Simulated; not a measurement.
# NbMoW (Fmm2): a series of runs

Runs on NbMoW. Level: PBEsol. Tasks: phonons, elastic constants.

Everything below comes from runs of the program. Logs are shortened: lines on timing, memory, paths and dates and some standing lists are left out, and cuts for length are marked.

## (1) Starting point

Symmetry: Fmm2, No. 42, orthorhombic system. Conventional cell: a = 3.209 Å, b = 4.546 Å, c = 13.616 Å, α = 90.00°, β = 90.00°, γ = 90.00°. W (site symmetry mm2) is surrounded by 2 Mo at 2.70 Å and 4 W at 2.78 Å and 2 Nb at 2.82 Å. Mo (site symmetry mm2) has 2 W at 2.70 Å and 4 Mo at 2.78 Å and 2 Nb at 2.81 Å as nearest neighbours. Nb (site symmetry mm2) is surrounded by 4 Nb at 2.78 Å and 2 Mo at 2.81 Å and 2 W at 2.82 Å.

The cell comes from a database or a generator and needn't be the stable form of this composition.

## (2) Phonons, PBEsol

input.yaml reads:

```yaml
crystal:
  lattice:
    - [0.0, 2.27316204, 6.80817098]
    - [1.60428321, 0.0, 6.80817098]
    - [1.60428321, 2.27316204, 0.0]
  atoms:
    - { symbol: W, position: [0.66307042, 0.66307042, 0.33692958] }
    - { symbol: Mo, position: [0.00325105, 0.00325105, 0.99674895] }
    - { symbol: Nb, position: [0.33367754, 0.33367754, 0.66632246] }
hamiltonian:
  xc: pbesol
  pseudopotentials: { kind: paw }
kpoints:
  mp_grid: { grid: [10, 10, 10] }
scf:
  occupations: { method: fermi_dirac, width: 0.05 }
phonons:
  method: dfpt
```

Potentials or basis: built-in PAW.

Launch:

```console
$ dft run input.yaml --threads 2 --pin off --max-ram 5632MiB --backend cpu --events-out ev --progress --plain --runs-dir out
```

What it wrote:

```text
Warning: crystal.symmetry: narrowed to the stabiliser of the run's FFT grids — unitary ops 4 → 1. A phonons.method: dfpt run fills in the rows of the dynamical matrix that it does not solve by its symmetry operations, which is exact only for operations that map its FFT grids onto themselves: filled in by any other, the frequencies could depend on the order in which like atoms are typed, or, by more than the grids' own error, on where the crystal sits among the grids' points. Excluded: 3 operations. The run can therefore solve more perturbations, solve them on more k-points, or both, and cost more. What has been solved is averaged at the end over the group as it would stand without this narrowing, so modes that an excluded operation of that group ties stay degenerate at the zone centre, at a listed wavevector and on phonons.qmesh. The frequencies solved at two wavevectors that only an excluded operation relates can part slightly; on phonons.qmesh the dispersion is of the mean of their matrices. Only the identity is left: no response is filled in by a spatial operation; time reversal, which moves no point of a grid, still pairs q with -q. The dense grid has 48×48×20 points. For the rotation: 3 operations, which mix axes that have unlike numbers of points; another cutoff seldom mends that. The grid is laid along the cell's vectors as typed: typing the cell on vectors that the crystal's rotations map onto one another may mend it. phonons.method: fd is no sure way round: it reduces its displacements by the same operations, its group is not narrowed and it draws no notice of that. dft run --dry-run shows the grid and draws this notice; the count of symmetry operations that it prints for the crystal is that of the run's own SCF. More: phonons.method in the input reference, under Limitations
Warning: RAYON_NUM_THREADS=2 ignored (pool sized by the plan → 2); use --threads N
Engine: dft, aarch64-unknown-linux-gnu
Pseudopotentials: kind: paw
Pseudopotential: W, paw, valence charge 14, recommended cutoff 420 eV (normal), W.paw
Pseudopotential: Mo, paw, valence charge 14, recommended cutoff 420 eV (normal), Mo.paw
Pseudopotential: Nb, paw, valence charge 13, recommended cutoff 420 eV (normal), Nb.paw
Functional definition: PBEsol
  exchange = pbesol_x
  correlation = pbesol_c
Crystal: 3 atoms, lattice volume = 49.656 Å³
Basis set: ecut = 420 eV, 965 PW (Γ), exchange–correlation on 96×96×40 points (8 copies of the dense FFT grid, shifted against one another)
Bands: 25, of which v1, the nominal top of the filled ones, is band 21 counted from 1 (20 counted from 0)
Symmetry: 4 space group operations
k-points: 504 of 1000 (irreducible under 1 space group operation, time reversal used)
Non-local potential: W, projectors of the file, l = 0: 3, l = 1: 2, l = 2: 2, l = 3: 1
Non-local potential: Mo, projectors of the file, l = 0: 3, l = 1: 2, l = 2: 2, l = 3: 1
Non-local potential: Nb, projectors of the file, l = 0: 3, l = 1: 2, l = 2: 2, l = 3: 1
PAW form: soft (Blöchl's): semilocal exchange-correlation on the pseudo side does not see the compensation charge
PAW frozen core: W, regenerated for the run's functional, and the local potential with it (the file was generated under x = pbe(κ = 0.804, μ = 0.2195149727645171), c = pbe(β = 0.06672455060314922))
PAW frozen core: Mo, regenerated for the run's functional, and the local potential with it (the file was generated under x = pbe(κ = 0.804, μ = 0.2195149727645171), c = pbe(β = 0.06672455060314922))
PAW frozen core: Nb, regenerated for the run's functional, and the local potential with it (the file was generated under x = pbe(κ = 0.804, μ = 0.2195149727645171), c = pbe(β = 0.06672455060314922))
PAW one-centre angular grid: W, 590 points (default); XC on 64 Gauss nodes
PAW one-centre angular grid: Mo, 590 points (default); XC on 64 Gauss nodes
PAW one-centre angular grid: Nb, 590 points (default); XC on 64 Gauss nodes
Initial density: superposition of atomic densities (neutral atoms: chi_scale 0, normalization atom), corrected by the library's trained network
Initial wavefunctions: pseudopotential atomic-orbital guess
Functional: x = pbesol(κ = 0.804, μ = 0.12345679012345678), c = pbesol(β = 0.046)
SCF iter   1: F=—  HF=-19649.681629 eV  |F-HF|=—  |Δ(HF+E_count)|=         —  Δρ=7.96e-3  dr2=1.24e-1  ethr=1.77e-3  ⟨swp⟩=5.1  Hψ=52456  notcnv=0
preconditioner: auto → Kerker (q_TF=auto, 2.643 Å⁻¹)  [metal: Δε(μ)=0.000 eV  Ē_g=4.509 eV  σ=0.050 eV  W_gap=0.00  n_scr=12 (ndim 8)  ℏωp=21.7 eV  f_vac=0.000  D(μ)=1.55/eV (n_scr^D=4)]
SCF iter   2: F=—  HF=-19649.673530 eV  |F-HF|=—  |Δ(HF+E_count)|=   8.10e-3  Δρ=3.88e-3  dr2=3.31e-2  ethr=3.03e-4  ⟨swp⟩=1.0  Hψ=16636  notcnv=0
SCF iter   3: F=—  HF=-19649.670614 eV  |F-HF|=—  |Δ(HF+E_count)|=   2.92e-3  Δρ=5.38e-4  dr2=3.99e-4  ethr=8.07e-5  ⟨swp⟩=1.3  Hψ=12863  notcnv=0
SCF iter   4: F=—  HF=-19649.670502 eV  |F-HF|=—  |Δ(HF+E_count)|=   1.12e-4  Δρ=1.16e-4  dr2=3.20e-5  ethr=9.74e-7  ⟨swp⟩=2.2  Hψ=17058  notcnv=0
SCF iter   5: F=—  HF=-19649.670498 eV  |F-HF|=—  |Δ(HF+E_count)|=   4.20e-6  Δρ=3.31e-5  dr2=1.06e-6  ethr=7.81e-8  ⟨swp⟩=2.1  Hψ=15279  notcnv=0
SCF iter   6: F=—  HF=-19649.670498 eV  |F-HF|=—  |Δ(HF+E_count)|=   1.45e-7  Δρ=4.66e-6  dr2=1.06e-8  ethr=2.59e-9  ⟨swp⟩=2.1  Hψ=15938  notcnv=0  defer=25
SCF iter   7: F=—  HF=-19649.670498 eV  |F-HF|=—  |Δ(HF+E_count)|=   2.74e-9  Δρ=9.97e-7  dr2=6.17e-10  ethr=2.58e-11  ⟨swp⟩=2.1  Hψ=18882  notcnv=0  defer=25
SCF iter   8: F=—  HF=-19649.670498 eV  |F-HF|=—  |Δ(HF+E_count)|=  8.73e-11  Δρ=1.57e-7  dr2=2.37e-11  ethr=1.51e-12  ⟨swp⟩=2.2  Hψ=17597  notcnv=0  defer=25
SCF iter   9: F=-19649.670498 eV  HF=-19649.670498 eV  |F-HF|=7.28e-12  |Δ(HF+E_count)|=  7.28e-12  Δρ=3.88e-8  dr2=2.86e-12  ethr=1.00e-12  ⟨swp⟩=5.3  Hψ=50223  notcnv=0
the search or the solves at the SCF's close seem to have found levels that the self-consistency loop had missed (the run counts 2). By its estimate they hold under 1e-12 electrons; where the run keeps them, the occupations were computed again with them
SCF 1 converged in 9 iterations: F = -19649.670498 eV  dr2 = 2.86e-12
DFPT response loops at Γ: preconditioner auto → Kerker (q_TF=auto, 2.643 Å⁻¹) (partly filled bands, converged f_vac=0.000); β = 1.00, the filter's whole step (`scf.mixing.beta` (0.50) is not read by the response loops under this deck's `scf.mixing.preconditioner`; to damp them name `kerker` or `kerker_dos`, under which they read `scf.mixing.beta`, and type it under 1.00, their step now; both keys bind the ground state too); Broyden in place of MSR1
SCF converged after 9 iterations
Free energy (F): -19649.670498 eV
Harris-Foulkes:  -19649.670498 eV  (|F-HF|=7.28e-12)
Internal energy: -19649.658102 eV  (E = F + TS)
E sigma→0 (E₀):  -19649.664300 eV
Entropy (-TS):   -0.012395 eV (-4.132 meV/atom)
Fermi energy:    19.930137 eV
--- Per-component energies (eV) ---
  E_band       = -218.387973
  E_kinetic    = 1284.684858
  E_local      = -2129.886617  (includes V_loc(G=0)·N_el)
  E_nonlocal   = 269.065317
  E_hartree    = 708.882921
  E_xc         = -621.737516
  E_vxc        = -679.154833  (∫ρ·V_xc dr)
  E_paw        = -14597.408084  (= ΣΔE_a)
  E_vpaw       = -380.862537  (= ΣTr[D̂ρ^β])
  E_aug_tail   = -0.000021  (compensation charges beyond the density's cutoff)
  E_ewald      = -4563.878760
  E_core_change = 0.619800  (= ΣΔE_core)
  E_smearing   = -0.012395  (= −TS)
  E_closure    = 0.000000  (closes the sum)
  Σ components = -19649.670498   (vs F -19649.670498, Δ=0.00e0)
--- Band table (eV; the first three rows and the last of 504) ---
  k-point 0: bands = ["-53.6857", "-40.7359", "-34.3069", "-18.0078", "-17.6111", "-17.4076", "-14.8398", "-14.4515", "-14.2756", "-10.4512", "-9.8380", "-9.5901", "12.2480", "14.9506", "15.7718", "17.3513", "18.0756", "19.2865", "19.3402", "19.3902", "19.5686", "19.8443", "21.7895", "21.9494", "22.3359"]
  k-point 1: bands = ["-53.6803", "-40.7258", "-34.2908", "-17.9971", "-17.6600", "-17.4464", "-14.8281", "-14.5011", "-14.3143", "-10.4377", "-9.9158", "-9.6466", "12.5915", "15.2553", "16.0652", "17.3888", "18.1132", "18.8107", "19.1973", "19.3474", "19.4399", "19.8110", "21.6237", "21.8072", "22.2539"]
  k-point 2: bands = ["-53.6663", "-40.6992", "-34.2484", "-17.9694", "-17.8357", "-17.4949", "-14.8003", "-14.6848", "-14.3567", "-10.4017", "-10.1971", "-9.7066", "13.5037", "15.8931", "16.5777", "17.4007", "18.0422", "18.3331", "18.6420", "19.0030", "19.1461", "20.7186", "21.3992", "21.6734", "22.1639"]
  k-point 503: bands = ["-53.6294", "-40.6288", "-34.1352", "-18.3512", "-17.8955", "-17.5367", "-15.2199", "-14.7340", "-14.3911", "-10.9788", "-10.3014", "-9.7578", "14.8657", "15.6483", "16.3682", "17.2581", "17.3829", "17.8802", "19.3269", "19.5755", "21.6564", "21.7724", "22.2230", "22.6154", "23.1506"]
--- Phonons (Γ-DFPT): 9 representative perturbations + reference, on 504 of 1000 k-points (Σ response iterations 27) ---
  ASR residual: 3.090e-4 → 0.000e0 eV/Å²; symmetrization residual: 1.776e-5 eV/Å²
  The last average, over the group as it would stand without the narrowing to the FFT grids, took up to 2.293e-6 eV/Å² of the zone centre's force constants
  ASR residual per site (eV/Å²): 2.29e-4 3.09e-4 1.85e-4
  Γ frequencies (cm⁻¹): 0.00 0.00 0.00 128.80 141.75 147.05 168.47 194.15 221.76
  non-analytic LO–TO correction: not included (Born effective charges unavailable; polar crystals: no LO–TO splitting at Γ)
```

Run time: 7.8 min. Hardware: 2 threads of Arm Neoverse V1, shared host; peak memory 2 GiB.

What came out:

```
Free energy                   : -19649.6705 eV
Band gap on the k mesh        : none (metal or under the smearing width)
Highest phonon frequency at Γ : 222 cm⁻¹
```

Levels at points of the mesh, in eV from the Fermi level:
```
              k point  band 19  band 20  band 21  band 22  band 23  band 24
   (0.00, 0.00, 0.00)    -0.59    -0.54    -0.36    -0.09     1.86     2.02
  (0.00, 0.00, -0.50)    -0.60    -0.35     1.73     1.84     2.29     2.69
  (0.00, -0.50, 0.00)    -0.60    -0.35     1.73     1.84     2.29     2.69
 (0.00, -0.50, -0.50)    -1.11    -0.91     0.88     1.27     4.31     5.12
  (-0.50, 0.00, 0.00)    -0.60    -0.35     1.73     1.84     2.29     2.69
 (-0.50, 0.00, -0.50)     1.71     1.77     1.86     2.12     2.36     2.88
 (-0.50, -0.50, 0.00)    -0.74    -0.61     0.02     1.23     1.45     1.81
(-0.50, -0.50, -0.50)    -0.60    -0.35     1.73     1.84     2.29     2.69
```

Phonon frequencies in cm⁻¹ (negative: imaginary):
| q point | frequencies |
| --- | --- |
| (0.000, 0.000, 0.000) | 0 0 0 129 142 147 168 194 222 |

Caveat: the PAW data sets come from PBE, with cores solved anew for the run's functional, which leaves a small shift of forces and pressure. The run has no spin-orbit coupling, so splittings on W are missing.

## (3) Elastic constants, PBEsol

input.yaml, as its differences from that of step 2:

```diff
@@ -16,3 +16,7 @@
   occupations: { method: fermi_dirac, width: 0.05 }
-phonons:
-  method: dfpt
+output:
+  forces: true
+  stress: true
+elastic:
+  mode: clamped_ion
+  stencil: two_point
```

Potentials or basis: built-in PAW.

Launch:

```console
$ dft run input.yaml --threads 2 --pin off --max-ram 5632MiB --backend cpu --events-out ev --progress --plain --runs-dir out
```

What it wrote:

```text
Warning: RAYON_NUM_THREADS=2 ignored (pool sized by the plan → 2); use --threads N
Engine: dft, aarch64-unknown-linux-gnu
Pseudopotentials: kind: paw
Pseudopotential: W, paw, valence charge 14, recommended cutoff 420 eV (normal), W.paw
Pseudopotential: Mo, paw, valence charge 14, recommended cutoff 420 eV (normal), Mo.paw
Pseudopotential: Nb, paw, valence charge 13, recommended cutoff 420 eV (normal), Nb.paw
Functional definition: PBEsol
  exchange = pbesol_x
  correlation = pbesol_c
Crystal: 3 atoms, lattice volume = 49.656 Å³
Basis set: ecut = 420 eV, 965 PW (Γ), exchange–correlation on 100×96×40 points (8 copies of the dense FFT grid, shifted against one another)
Bands: 25, of which v1, the nominal top of the filled ones, is band 21 counted from 1 (20 counted from 0)
Symmetry: 4 space group operations
Space group: Fmm2 (ITA 42), of the structure as read, at distance tolerance 3.7e-5 Å
k-points: 171 of 1000 (time reversal used)
Non-local potential: W, projectors of the file, l = 0: 3, l = 1: 2, l = 2: 2, l = 3: 1
Non-local potential: Mo, projectors of the file, l = 0: 3, l = 1: 2, l = 2: 2, l = 3: 1
Non-local potential: Nb, projectors of the file, l = 0: 3, l = 1: 2, l = 2: 2, l = 3: 1
PAW form: soft (Blöchl's): semilocal exchange-correlation on the pseudo side does not see the compensation charge
PAW frozen core: W, regenerated for the run's functional, and the local potential with it (the file was generated under x = pbe(κ = 0.804, μ = 0.2195149727645171), c = pbe(β = 0.06672455060314922))
PAW frozen core: Mo, regenerated for the run's functional, and the local potential with it (the file was generated under x = pbe(κ = 0.804, μ = 0.2195149727645171), c = pbe(β = 0.06672455060314922))
PAW frozen core: Nb, regenerated for the run's functional, and the local potential with it (the file was generated under x = pbe(κ = 0.804, μ = 0.2195149727645171), c = pbe(β = 0.06672455060314922))
PAW one-centre angular grid: W, 590 points (default); XC on 64 Gauss nodes
PAW one-centre angular grid: Mo, 590 points (default); XC on 64 Gauss nodes
PAW one-centre angular grid: Nb, 590 points (default); XC on 64 Gauss nodes
Initial density: superposition of atomic densities (neutral atoms: chi_scale 0, normalization atom), corrected by the library's trained network
[... 172 lines left out ...]
  k-point 2: bands = ["-53.6663", "-40.6992", "-34.2484", "-17.9694", "-17.8357", "-17.4949", "-14.8003", "-14.6848", "-14.3567", "-10.4017", "-10.1971", "-9.7066", "13.5037", "15.8931", "16.5777", "17.4007", "18.0422", "18.3331", "18.6420", "19.0030", "19.1461", "20.7186", "21.3992", "21.6734", "22.1639"]
  k-point 170: bands = ["-53.6857", "-40.7359", "-34.3069", "-18.0119", "-17.6112", "-17.4076", "-14.8289", "-14.4512", "-14.2756", "-10.4614", "-9.8384", "-9.5901", "12.7602", "14.4318", "15.3014", "17.1710", "18.5974", "19.0605", "19.1906", "19.3228", "19.9495", "21.1596", "21.3775", "21.7368", "21.9259"]
--- Elastic constants: 6 strain directions × 2 members + reference (group order 4) ---
  dense FFT box of the reference and of every strained cell: 50×48×20
  strains applied: 11, 22, 33, 23, 13, 12; error gains: componentwise 1.00 (the most a stress slope's error grows in a printed constant), spectral 1.00 (1 for all six strains in a standard setting)
  C = ∂σ_k/∂η_j (tension-positive GPa; Voigt order 11 22 33 23 13 12):
       410.209    145.499    140.995      0.000      0.000      0.000
       145.751    344.233    196.756      0.000      0.000      0.000
       141.072    196.607    367.622      0.000      0.000      0.000
         0.000      0.000      0.000    137.152      0.000      0.000
         0.000      0.000      0.000      0.000     89.727      0.000
         0.000      0.000      0.000      0.000      0.000     78.768
  reference stress σ⁰ (GPa):      7.191      6.980      7.107     -0.000     -0.000     -0.000
  C* (energy form; C + prestress term) asymmetry max|C*_kj − C*_jk| = 4.080e-2 GPa — a small one proves nothing (zero by symmetry where the batch's group is 432, −43m or m−3m); a large one is finite-difference/SCF noise where every solve meets its electron count
  moduli (Voigt/Reuss/Hill, GPa): K = 232.08/231.96/232.02   G = 103.71/97.58/100.64   E = 263.79   ν = 0.311
  mechanically stable: yes (min eigenvalue of sym C = 78.77 GPa)
  strain η (Voigt 11):  stress-route row diagonal C_11 = 410.21 GPa, energy-path curvature d²(F+E_count+ΔE)/dδ²/Ω₀ = 410.22 GPa
         δ    σ_11 (GPa)             F (eV)   n_scf  n_hpsi   n_pw
    -2.000e-3       6.3651      -19649.6746999       9   71587    994
     2.000e-3       8.0059      -19649.6657847       5   55418    996
  strain η (Voigt 22):  stress-route row diagonal C_22 = 344.23 GPa, energy-path curvature d²(F+E_count+ΔE)/dδ²/Ω₀ = 344.25 GPa
         δ    σ_22 (GPa)             F (eV)   n_scf  n_hpsi   n_pw
    -2.000e-3       6.2863      -19649.6746122       9   72270    994
     2.000e-3       7.6632      -19649.6659597       5   55586    994
  strain η (Voigt 33):  stress-route row diagonal C_33 = 367.62 GPa, energy-path curvature d²(F+E_count+ΔE)/dδ²/Ω₀ = 367.61 GPa
         δ    σ_33 (GPa)             F (eV)   n_scf  n_hpsi   n_pw
    -2.000e-3       6.3678      -19649.6746748       9   72505    994
     2.000e-3       7.8382      -19649.6658648       6   57406    995
  strain η (Voigt 23):  stress-route row diagonal C_44 = 137.15 GPa, energy-path curvature d²(F+E_count+ΔE)/dδ²/Ω₀ = 133.63 GPa
         δ    σ_23 (GPa)             F (eV)   n_scf  n_hpsi   n_pw
    -2.000e-3      -0.2743      -19649.6704151       7  107875    994
     2.000e-3       0.2743      -19649.6704151       5   97103    994
  strain η (Voigt 13):  stress-route row diagonal C_55 = 89.73 GPa, energy-path curvature d²(F+E_count+ΔE)/dδ²/Ω₀ = 86.14 GPa
         δ    σ_13 (GPa)             F (eV)   n_scf  n_hpsi   n_pw
    -2.000e-3      -0.1795      -19649.6704434       7  112571    995
     2.000e-3       0.1795      -19649.6704434       6   91558    995
  strain η (Voigt 12):  stress-route row diagonal C_66 = 78.77 GPa, energy-path curvature d²(F+E_count+ΔE)/dδ²/Ω₀ = 75.23 GPa
         δ    σ_12 (GPa)             F (eV)   n_scf  n_hpsi   n_pw
    -2.000e-3      -0.1575      -19649.6704515       7  111911    995
     2.000e-3       0.1575      -19649.6704515       5   95565    995
```

Wall time 3.3 min (2 threads of Arm Neoverse V1, shared host); peak memory 0.71 GiB.

Results:

| Quantity | Value |
| --- | --- |
| Free energy | -19649.6705 eV |
| Pressure | -7.1 GPa |
| Largest force | 0.173 eV/Å |
| Band gap on the k mesh | none (metal or under the smearing width) |
| Voigt bulk modulus | 232 GPa |

Forces on the atoms (eV/Å):
```
W    0.000  0.000  0.173
Mo   0.000  0.000 -0.151
Nb   0.000  0.000 -0.021
```

Elastic tensor in Voigt notation (GPa, ions clamped, in the Cartesian axes of the cell as first typed):
```
410 146 141   0   0   0
146 344 197   0   0   0
141 197 368   0   0   0
  0   0   0 137   0   0
  0   0   0   0  90   0
  0   0   0   0   0  79
```

Caveat: the cell is more than 3 GPa from zero pressure, which shifts response properties; elastic constants of metals need much finer meshes, so these are rough; the PAW data sets come from PBE, with cores solved anew for the run's functional, which leaves a small shift of forces and pressure. Spin-orbit coupling is left out, which matters for the levels of W.
